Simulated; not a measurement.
# PtSe2 (Sudovikovite) (P-3m1): settings compared

One crystal, PtSe2 (Sudovikovite), is run at these levels: RPBE+D3(BJ), RPBE+D4; tasks: relaxation of cell and atoms.

Everything below comes from runs of the program. Logs are shortened: lines on timing, memory, paths and dates and some standing lists are left out, and cuts for length are marked.

## 1. Starting point

The structure is trigonal, space group P-3m1 (No. 164). The conventional cell has a = 3.724 Å, b = 3.724 Å, c = 5.062 Å, α = 90.00°, β = 90.00°, γ = 120.00°. Pt (site symmetry -3m) has 6 Se at 2.49 Å as nearest neighbours. Around Se (site symmetry 3m) lie 3 Pt at 2.49 Å.

## 2. Relaxation of cell and atoms, RPBE+D3(BJ)

input.yaml

```yaml
crystal:
  lattice:
    - [3.724, 0.0, 0.0]
    - [-1.862, 3.2250786037, 0.0]
    - [0.0, 0.0, 5.062]
  atoms:
    - { symbol: Pt, position: [0.0, 0.0, 0.0] }
    - { symbol: Se, position: [0.6666666667, 0.3333333333, 0.75] }
    - { symbol: Se, position: [0.3333333333, 0.6666666667, 0.25] }
hamiltonian:
  xc: rpbe
  pseudopotentials: { kind: paw }
  dispersion: d3bj
kpoints:
  mp_grid: { grid: [8, 8, 5] }
scf:
  occupations: { method: fermi_dirac, width: 0.05 }
output:
  forces: true
  stress: true
relax:
  f_tol: 0.01
  max_steps: 40
  cell: { stress_tol: 0.05 }
```

Potentials or basis: built-in PAW.

Started as:

```sh
$ dft run input.yaml --threads 2 --pin off --max-ram 5632MiB --backend cpu --events-out ev --progress --plain --runs-dir out
```

Output:

```text
Warning: RAYON_NUM_THREADS=2 ignored (pool sized by the plan → 2); use --threads N
Engine: dft, x86_64-unknown-linux-gnu
Pseudopotentials: kind: paw
Pseudopotential: Pt, paw, valence charge 18, recommended cutoff 420 eV (normal), Pt.paw
Pseudopotential: Se, paw, valence charge 16, recommended cutoff 420 eV (normal), Se.paw
Functional definition: RPBE
  parameter kappa = 0.804
  parameter beta = 0.06672455060314922
  exchange = rpbe_x(kappa = kappa, mu = beta*pi^2/3)
  correlation = pbe_c(beta = beta)
Crystal: 3 atoms, lattice volume = 60.796 Å³
Basis set: ecut = 420 eV, 1205 PW (Γ), exchange–correlation on 50×50×72 points (8 copies of the dense FFT grid, shifted against one another)
Bands: 30, of which v1, the nominal top of the filled ones, is band 25 counted from 1 (24 counted from 0)
Symmetry: 12 space group operations
Space group: P-3m1 (ITA 164), of the structure as read, at distance tolerance 3.9e-5 Å
k-points: 40 of 320
Non-local potential: Pt, projectors of the file, l = 0: 3, l = 1: 2, l = 2: 2, l = 3: 1
Non-local potential: Se, projectors of the file, l = 0: 2, l = 1: 2, l = 2: 3, l = 3: 1
PAW form: soft (Blöchl's): semilocal exchange-correlation on the pseudo side does not see the compensation charge
PAW frozen core: Pt, regenerated for the run's functional, and the local potential with it (the file was generated under x = pbe(κ = 0.804, μ = 0.2195149727645171), c = pbe(β = 0.06672455060314922))
PAW frozen core: Se, regenerated for the run's functional, and the local potential with it (the file was generated under x = pbe(κ = 0.804, μ = 0.2195149727645171), c = pbe(β = 0.06672455060314922))
PAW one-centre angular grid: Pt, 590 points (default); XC on 64 Gauss nodes
PAW one-centre angular grid: Se, 590 points (default); XC on 64 Gauss nodes
Initial density: superposition of atomic densities (neutral atoms: chi_scale 0, normalization atom), corrected by the library's trained network
Initial wavefunctions: pseudopotential atomic-orbital guess
Functional: x = rpbe, c = pbe(β = 0.06672455060314922)
SCF iter   1: F=—  HF=-23494.261859 eV  |F-HF|=—  |Δ(HF+E_count)|=         —  Δρ=2.96e-3  dr2=2.70e-3  ethr=1.77e-3  ⟨swp⟩=6.0  Hψ=4728  notcnv=0
preconditioner: auto → LDOS  [insulator: Δε(μ)=0.117 eV  Ē_g=10.227 eV  σ=0.050 eV  W_gap=0.50  n_scr=22 (ndim 8)  ℏωp=22.3 eV  f_vac=0.035  D(μ)=0.54/eV (n_scr^D=2)  ε∞_Penn≈5.8  β→1.0]
SCF iter   2: F=—  HF=-23494.264730 eV  |F-HF|=—  |Δ(HF+E_count)|=   2.87e-3  Δρ=6.62e-4  dr2=2.83e-4  ethr=5.39e-6  ⟨swp⟩=2.0  Hψ=2557  notcnv=0  defer=5
SCF iter   3: F=—  HF=-23494.264569 eV  |F-HF|=—  |Δ(HF+E_count)|=   1.61e-4  Δρ=2.88e-4  dr2=8.68e-5  ethr=5.65e-7  ⟨swp⟩=2.0  Hψ=2044  notcnv=0  defer=5
SCF iter   4: F=—  HF=-23494.264512 eV  |F-HF|=—  |Δ(HF+E_count)|=   5.71e-5  Δρ=7.42e-5  dr2=3.93e-6  ethr=1.74e-7  ⟨swp⟩=2.0  Hψ=2035  notcnv=0  defer=5
SCF iter   5: F=—  HF=-23494.264510 eV  |F-HF|=—  |Δ(HF+E_count)|=   2.10e-6  Δρ=2.34e-5  dr2=3.89e-7  ethr=7.86e-9  ⟨swp⟩=2.0  Hψ=2040  notcnv=0  defer=5
SCF iter   6: F=-23494.264510 eV  HF=-23494.264510 eV  |F-HF|=2.13e-8  |Δ(HF+E_count)|=   7.57e-8  Δρ=5.17e-6  dr2=1.08e-8  ethr=2.00e-10  ⟨swp⟩=4.1  Hψ=4331  notcnv=0
SCF 1 converged in 6 iterations: F = -23494.264510 eV  dr2 = 1.08e-8
relax step   1: F+E_penalty+E_count = -23494.26451042 eV  Δ(F+E_penalty+E_count) = +0.000e0 eV  max|allowed force component| = 2.932e-1 eV/Å  Δτ_max = 0.0000 Å  P = -10.120 GPa  Ω = 60.796 Å³  (6 SCF iters, dr2 threshold 1.00e-7 eV, accepted)
Crystal: 3 atoms, lattice volume = 53.514 Å³
Basis set: ecut = 420 eV, 1007 PW (Γ), exchange–correlation on 50×50×72 points (8 copies of the dense FFT grid, shifted against one another)
Initial density: handed on by an earlier stage of this run
Initial wavefunctions: those handed on with the density
iter 1 solved again at ethr=7.43e-5 eV; its pass at ethr=3.10e-3 eV (dr2=3.72e-2 eV) is discarded
SCF iter   1: F=—  HF=-23494.726634 eV  |F-HF|=—  |Δ(HF+E_count)|=         —  Δρ=1.11e-2  dr2=3.66e-2  ethr=7.43e-5  ⟨swp⟩=1.4  Hψ=6022  notcnv=0
preconditioner: auto → Resta (q_TF=auto, 2.698 Å⁻¹)  ε∞=5.9  [insulator: Δε(μ)=0.222 eV  Ē_g=10.715 eV  σ=0.050 eV  W_gap=0.80  n_scr=22 (ndim 8)  ℏωp=23.8 eV  f_vac=0.007  D(μ)=0.37/eV (n_scr^D=0)  ε∞_Penn≈5.9]
SCF iter   2: F=—  HF=-23494.721201 eV  |F-HF|=—  |Δ(HF+E_count)|=   5.43e-3  Δρ=5.90e-3  dr2=9.70e-3  ethr=7.33e-5  ⟨swp⟩=2.0  Hψ=1397  notcnv=0
SCF iter   3: F=—  HF=-23494.720674 eV  |F-HF|=—  |Δ(HF+E_count)|=   5.27e-4  Δρ=8.10e-4  dr2=2.30e-4  ethr=1.94e-5  ⟨swp⟩=3.0  Hψ=2369  notcnv=0
SCF iter   4: F=—  HF=-23494.720867 eV  |F-HF|=—  |Δ(HF+E_count)|=   1.93e-4  Δρ=1.57e-4  dr2=1.58e-5  ethr=4.61e-7  ⟨swp⟩=2.0  Hψ=1637  notcnv=0
SCF iter   5: F=—  HF=-23494.720884 eV  |F-HF|=—  |Δ(HF+E_count)|=   1.78e-5  Δρ=6.10e-5  dr2=3.33e-6  ethr=3.17e-8  ⟨swp⟩=2.0  Hψ=2023  notcnv=0
SCF iter   6: F=—  HF=-23494.720889 eV  |F-HF|=—  |Δ(HF+E_count)|=   4.28e-6  Δρ=2.20e-5  dr2=3.58e-7  ethr=6.66e-9  ⟨swp⟩=2.0  Hψ=2045  notcnv=0
SCF iter   7: F=-23494.720889 eV  HF=-23494.720889 eV  |F-HF|=5.97e-8  |Δ(HF+E_count)|=   1.81e-7  Δρ=1.01e-5  dr2=5.24e-8  ethr=6.00e-10  ⟨swp⟩=4.0  Hψ=4250  notcnv=0
SCF 2 converged in 7 iterations: F = -23494.720889 eV  dr2 = 5.24e-8
relax step   2: F+E_penalty+E_count = -23494.72088902 eV  Δ(F+E_penalty+E_count) = -4.564e-1 eV  max|allowed force component| = 4.820e-1 eV/Å  Δτ_max = 0.1308 Å  P = -3.563 GPa  Ω = 53.514 Å³  energy of the carried Pulay correction = +1.569e-3 eV  (7 SCF iters, dr2 threshold 3.00e-7 eV, accepted)
Crystal: 3 atoms, lattice volume = 50.154 Å³
Basis set: ecut = 420 eV, 981 PW (Γ), exchange–correlation on 50×50×72 points (8 copies of the dense FFT grid, shifted against one another)
iter 1 solved again at ethr=4.82e-5 eV; its pass at ethr=3.10e-3 eV (dr2=2.41e-2 eV) is discarded
SCF iter   1: F=—  HF=-23494.885263 eV  |F-HF|=—  |Δ(HF+E_count)|=         —  Δρ=8.01e-3  dr2=2.36e-2  ethr=4.82e-5  ⟨swp⟩=2.1  Hψ=7104  notcnv=0
preconditioner: auto → Kerker (q_TF=auto, 2.727 Å⁻¹)  [metal: Δε(μ)=0.092 eV  Ē_g=10.942 eV  σ=0.050 eV  W_gap=0.40  n_scr=20 (ndim 8)  ℏωp=24.6 eV  f_vac=0.002  D(μ)=0.87/eV (n_scr^D=2)]
SCF iter   2: F=—  HF=-23494.882169 eV  |F-HF|=—  |Δ(HF+E_count)|=   3.09e-3  Δρ=3.98e-3  dr2=4.56e-3  ethr=4.71e-5  ⟨swp⟩=2.0  Hψ=1415  notcnv=0
SCF iter   3: F=—  HF=-23494.881912 eV  |F-HF|=—  |Δ(HF+E_count)|=   2.58e-4  Δρ=1.06e-3  dr2=3.25e-4  ethr=9.11e-6  ⟨swp⟩=2.8  Hψ=2229  notcnv=0
SCF iter   4: F=—  HF=-23494.882013 eV  |F-HF|=—  |Δ(HF+E_count)|=   1.01e-4  Δρ=2.52e-4  dr2=1.64e-5  ethr=6.50e-7  ⟨swp⟩=2.0  Hψ=2196  notcnv=0
SCF iter   5: F=—  HF=-23494.882012 eV  |F-HF|=—  |Δ(HF+E_count)|=   1.08e-6  Δρ=1.21e-4  dr2=5.10e-6  ethr=3.28e-8  ⟨swp⟩=2.0  Hψ=2036  notcnv=0
[... 37 lines left out ...]
SCF iter   4: F=—  HF=-23494.957945 eV  |F-HF|=—  |Δ(HF+E_count)|=   5.09e-7  Δρ=6.45e-5  dr2=3.24e-6  ethr=4.08e-8  ⟨swp⟩=2.1  Hψ=1754  notcnv=0
SCF iter   5: F=—  HF=-23494.957945 eV  |F-HF|=—  |Δ(HF+E_count)|=   7.26e-7  Δρ=2.75e-5  dr2=6.03e-7  ethr=6.48e-9  ⟨swp⟩=2.0  Hψ=2031  notcnv=0
SCF iter   6: F=-23494.957945 eV  HF=-23494.957945 eV  |F-HF|=2.02e-8  |Δ(HF+E_count)|=   3.69e-8  Δρ=9.65e-6  dr2=4.71e-8  ethr=6.00e-10  ⟨swp⟩=5.0  Hψ=4905  notcnv=0
SCF 6 converged in 6 iterations: F = -23494.957945 eV  dr2 = 4.71e-8
relax step   6: F+E_penalty+E_count = -23494.95794530 eV  Δ(F+E_penalty+E_count) = -2.238e-3 eV  max|allowed force component| = 1.610e-2 eV/Å  Δτ_max = 0.0017 Å  P = -0.179 GPa  Ω = 49.178 Å³  energy of the carried Pulay correction = +2.602e-3 eV  (6 SCF iters, dr2 threshold 3.00e-7 eV, accepted)
Crystal: 3 atoms, lattice volume = 49.138 Å³
iter 1 solved again at ethr=8.50e-9 eV; its pass at ethr=3.10e-3 eV (dr2=4.25e-6 eV) is discarded
SCF iter   1: F=—  HF=-23494.957989 eV  |F-HF|=—  |Δ(HF+E_count)|=         —  Δρ=8.74e-5  dr2=4.99e-6  ethr=8.50e-9  ⟨swp⟩=3.4  Hψ=6392  notcnv=0
preconditioner: auto → Kerker (q_TF=auto, 2.736 Å⁻¹)  [metal: Δε(μ)=0.067 eV  Ē_g=11.055 eV  σ=0.050 eV  W_gap=0.32  n_scr=20 (ndim 8)  ℏωp=24.8 eV  f_vac=0.000  D(μ)=0.74/eV (n_scr^D=2)]
SCF iter   2: F=—  HF=-23494.957985 eV  |F-HF|=—  |Δ(HF+E_count)|=   4.38e-6  Δρ=3.88e-5  dr2=6.18e-7  ethr=8.50e-9  ⟨swp⟩=2.3  Hψ=1482  notcnv=0
SCF iter   3: F=—  HF=-23494.957985 eV  |F-HF|=—  |Δ(HF+E_count)|=   3.02e-9  Δρ=1.88e-5  dr2=1.58e-7  ethr=2.07e-10  ⟨swp⟩=5.0  Hψ=5257  notcnv=0
SCF iter   4: F=-23494.957985 eV  HF=-23494.957985 eV  |F-HF|=8.22e-10  |Δ(HF+E_count)|=   2.40e-9  Δρ=5.48e-6  dr2=1.76e-8  ethr=2.07e-10  ⟨swp⟩=4.7  Hψ=4413  notcnv=0
SCF 7 converged in 4 iterations: F = -23494.957985 eV  dr2 = 1.76e-8
relax step   7: F+E_penalty+E_count = -23494.95798472 eV  Δ(F+E_penalty+E_count) = -3.941e-5 eV  max|allowed force component| = 6.184e-4 eV/Å  Δτ_max = 0.0004 Å  P = +0.005 GPa  Ω = 49.138 Å³  energy of the carried Pulay correction = +2.612e-3 eV  (4 SCF iters, dr2 threshold 1.03e-7 eV, accepted)
Basis set: ecut = 420 eV, 975 PW (Γ), exchange–correlation on 50×50×60 points (8 copies of the dense FFT grid, shifted against one another)
Initial wavefunctions: pseudopotential atomic-orbital guess (no wavefunctions were taken with the density)
iter 1 solved again at ethr=7.20e-8 eV; its pass at ethr=3.10e-3 eV (dr2=3.60e-5 eV) is discarded
SCF iter   1: F=—  HF=-23494.955700 eV  |F-HF|=—  |Δ(HF+E_count)|=         —  Δρ=3.68e-4  dr2=9.67e-6  ethr=7.20e-8  ⟨swp⟩=3.0  Hψ=7917  notcnv=0
preconditioner: auto → Kerker (q_TF=auto, 2.736 Å⁻¹)  [metal: Δε(μ)=0.066 eV  Ē_g=11.056 eV  σ=0.050 eV  W_gap=0.32  n_scr=20 (ndim 8)  ℏωp=24.8 eV  f_vac=0.000  D(μ)=0.74/eV (n_scr^D=2)]
SCF iter   2: F=—  HF=-23494.955704 eV  |F-HF|=—  |Δ(HF+E_count)|=   3.08e-6  Δρ=1.94e-4  dr2=2.54e-6  ethr=1.93e-8  ⟨swp⟩=2.6  Hψ=2195  notcnv=0
SCF iter   3: F=—  HF=-23494.955707 eV  |F-HF|=—  |Δ(HF+E_count)|=   3.52e-6  Δρ=2.08e-5  dr2=3.71e-8  ethr=5.09e-9  ⟨swp⟩=2.0  Hψ=2194  notcnv=0
SCF iter   4: F=—  HF=-23494.955707 eV  |F-HF|=—  |Δ(HF+E_count)|=   5.17e-8  Δρ=4.98e-6  dr2=6.37e-9  ethr=7.42e-11  ⟨swp⟩=2.0  Hψ=2201  notcnv=0
SCF iter   5: F=—  HF=-23494.955707 eV  |F-HF|=—  |Δ(HF+E_count)|=   2.04e-9  Δρ=1.80e-6  dr2=7.83e-10  ethr=1.27e-11  ⟨swp⟩=2.6  Hψ=1902  notcnv=0
SCF iter   6: F=—  HF=-23494.955707 eV  |F-HF|=—  |Δ(HF+E_count)|=  3.53e-10  Δρ=3.76e-7  dr2=7.72e-11  ethr=1.57e-12  ⟨swp⟩=2.0  Hψ=2145  notcnv=0
SCF iter   7: F=-23494.955707 eV  HF=-23494.955707 eV  |F-HF|=0.00e0  |Δ(HF+E_count)|=  4.73e-11  Δρ=1.11e-7  dr2=8.85e-12  ethr=1.00e-12  ⟨swp⟩=5.0  Hψ=5168  notcnv=0
SCF 8 converged in 7 iterations: F = -23494.955707 eV  dr2 = 8.85e-12
relax step   8: F+E_penalty+E_count = -23494.95570712 eV  Δ(F+E_penalty+E_count) = +2.278e-3 eV  max|allowed force component| = 6.266e-4 eV/Å  Δτ_max = 0.0000 Å  P = +0.004 GPa  Ω = 49.138 Å³  stress off target by 1.27e-2 GPa  SCF on the basis re-selected at this cell (its energy is not comparable with the rows above)  (7 SCF iters)
basis re-selected at this cell: Δ(F+E_penalty+E_count) = +2.278e-3 eV, ΔP = -0.001 GPa vs the last step (what re-selecting the basis moved, of the pressure what is left beyond the Pulay correction that the steps carried, after the strain that the cell walked since its last selection, with what the two solves' SCF thresholds leave and, on support functions, any second-order correction that the steps lacked; it is no measure of the basis error at this ecutwfc). The dense FFT grid was sized anew with the basis: this SCF ran on 25×25×30 points, the steps before it on 25×25×36, so part of this shift can come from that change (see relax.cell in the input reference). This SCF's stress stands 1.27e-2 GPa from its target on what of the cell is left free (relax.cell.stress_tol is 5.00e-2 GPa) and its largest allowed force component is 6.27e-4 eV/Å (relax.f_tol is 1.00e-2 eV/Å): within both
SCF converged after 7 iterations
Free energy (F): -23494.955707 eV
Harris-Foulkes:  -23494.955707 eV  (|F-HF|=0.00e0)
Internal energy: -23494.950066 eV  (E = F + TS)
E sigma→0 (E₀):  -23494.952887 eV
Entropy (-TS):   -0.005641 eV (-1.880 meV/atom)
Fermi energy:    17.746782 eV
--- Per-component energies (eV) ---
  E_band       = -751.654848
  E_kinetic    = 885.448321
  E_local      = -5585.568545  (includes V_loc(G=0)·N_el)
  E_nonlocal   = -993.426646
  E_hartree    = 2648.714524
  E_xc         = -475.764258
  E_vxc        = -506.099802  (∫ρ·V_xc dr)
  E_paw        = -13303.095037  (= ΣΔE_a)
  E_vpaw       = 150.563766  (= ΣTr[D̂ρ^β])
  E_aug_tail   = -0.000927  (compensation charges beyond the density's cutoff)
  E_ewald      = -6662.606522
  E_disp       = -8.064456  (pairwise vdW)
  E_core_change = -0.586519  (= ΣΔE_core)
  E_smearing   = -0.005641  (= −TS)
  E_closure    = 0.000000  (closes the sum)
  Σ components = -23494.955707   (vs F -23494.955707, Δ=0.00e0)
--- Forces (eV/Å), atoms counted from 1 ---
  atom   1  Pt    -0.00000000     0.00000000     0.00000000
  atom   2  Se     0.00000000     0.00000000     0.00062658
  atom   3  Se    -0.00000000    -0.00000000    -0.00062658
  max |Σ_I F_I| component: 2.31e-18 eV/Å
--- Stress (GPa, compression-positive) ---
        0.012737       0.000000      -0.000000
       -0.000000       0.012737      -0.000000
       -0.000000      -0.000000      -0.012178
  P = ⅓ Tr σ = 0.0044 GPa (0.044 kbar)
--- Relaxed structure (7 steps of the walk, 7 accepted, 1 SCFs on fresh bases) ---
  F+E_penalty+E_count = -23494.95570712 eV   max|allowed force component| = 6.266e-4 eV/Å   (the final SCF, on the basis selected at the relaxed cell)
  cell:  # Å, volume = 49.1376 Å³
    - [3.6642397818474994, -1.2160035976683713e-34, 4.864014390673482e-34]
    - [-1.8321198909237497, 3.1733247366374844, -2.3493807328818357e-33]
    - [6.281030827949846e-33, -2.4793542741907284e-33, 4.225864054999121]
  atoms:
    - { symbol: Pt, position: [-5.836895806964679e-34, -2.985865123069728e-35, -1.4278969741676614e-20] }
    - { symbol: Se, position: [0.6666666666666666, 0.3333333333333333, 0.7067697192472657] }
    - { symbol: Se, position: [0.3333333333333333, 0.6666666666666666, 0.29323028075273433] }
```

It took 31 s on 2 threads of Intel Xeon at 2.50GHz (Skylake/Cascade Lake), shared host; peak memory 0.42 GiB.

What came out:

```yaml
Free_energy: -23494.9557 eV
Relaxed_volume: 16.38 Å³/atom
Relaxed_cell: a = 3.664 Å, b = 3.664 Å, c = 4.226 Å, α = 90.00°, β = 90.00°, γ = 120.00°
Space_group_after_relaxing_to_0.05_Å: P-3m1 (No. 164)
Energy_gained_by_relaxing: 230.4 meV/atom
Ionic_steps: 8
Pressure_after_relaxing: 0.0 GPa
```

The path:
| step | energy change (eV) | largest force (eV/Å) | volume (Å³) |
| --- | --- | --- | --- |
| 1 | 0.0000 | 0.2932 | 60.80 |
| 2 | -0.4564 | 0.4820 | 53.51 |
| 3 | -0.6175 | 0.0056 | 50.15 |
| 4 | -0.6666 | 0.3905 | 48.45 |
| 5 | -0.6912 | 0.1056 | 48.92 |
| 6 | -0.6934 | 0.0161 | 49.18 |
| 7 | -0.6935 | 0.0006 | 49.14 |
| 8 | -0.6912 | 0.0006 | 49.14 |

Final structure:
```xyz
3
Lattice="3.6642 0.0000 0.0000 -1.8321 3.1733 0.0000 0.0000 0.0000 4.2259" Properties=species:S:1:pos:R:3 pbc="T T T"
Pt    0.0000    0.0000    0.0000
Se    1.8321    1.0578    2.9867
Se    0.0000    2.1155    1.2392
```

Caveat: the volume moved by over 15 %; the plane-wave basis is chosen anew once the cell has moved, so the energies of steps on either side of that aren't comparable; the volume moved by -19 % from the deposited cell, more than functionals usually miss; the PAW data sets come from PBE, with cores solved anew for the run's functional, which leaves a small shift of forces and pressure.

## 3. Relaxation of cell and atoms, RPBE+D4

Edit input.yaml of step 2 so:

```diff
@@ -12,3 +12,3 @@
   pseudopotentials: { kind: paw }
-  dispersion: d3bj
+  dispersion: d4
 kpoints:
```

Potentials or basis: built-in PAW.

Started as:

```sh
$ dft run input.yaml --threads 2 --pin off --max-ram 5632MiB --backend cpu --events-out ev --progress --plain --runs-dir out
```

Run time: 27 s. Hardware: 2 threads of Intel Xeon at 2.50GHz (Skylake/Cascade Lake), shared host; peak memory 0.42 GiB.

It converged, with:

* Free energy: -23491.0453 eV
* Relaxed volume: 19.09 Å³/atom
* Relaxed cell: a = 3.755 Å, b = 3.755 Å, c = 4.689 Å, α = 90.00°, β = 90.00°, γ = 120.00°
* Space group after relaxing (to 0.05 Å): P-3m1 (No. 164)
* Energy gained by relaxing: 33.9 meV/atom
* Ionic steps: 7
* Pressure after relaxing: 0.0 GPa

The path:
| step | energy change (eV) | largest force (eV/Å) | volume (Å³) |
| --- | --- | --- | --- |
| 1 | 0.0000 | 0.7195 | 60.80 |
| 2 | -0.0319 | 0.7231 | 56.47 |
| 3 | -0.0928 | 0.0631 | 58.55 |
| 4 | -0.1021 | 0.0152 | 57.53 |
| 5 | -0.1025 | 0.0039 | 57.23 |
| 6 | -0.1025 | 0.0020 | 57.26 |
| 7 | -0.1018 | 0.0018 | 57.26 |

Final structure:
```
CELL_PARAMETERS angstrom
3.75529 0.00000 0.00000
-1.87765 3.25218 0.00000
0.00000 0.00000 4.68886
ATOMIC_POSITIONS crystal
Pt 0.00000 0.00000 0.00000
Se 0.66667 0.33333 0.72619
Se 0.33333 0.66667 0.27381
```

Caveat: the plane-wave basis is chosen anew once the cell has moved, so the energies of steps on either side of that aren't comparable; the PAW data sets come from PBE, with cores solved anew for the run's functional, which leaves a small shift of forces and pressure.
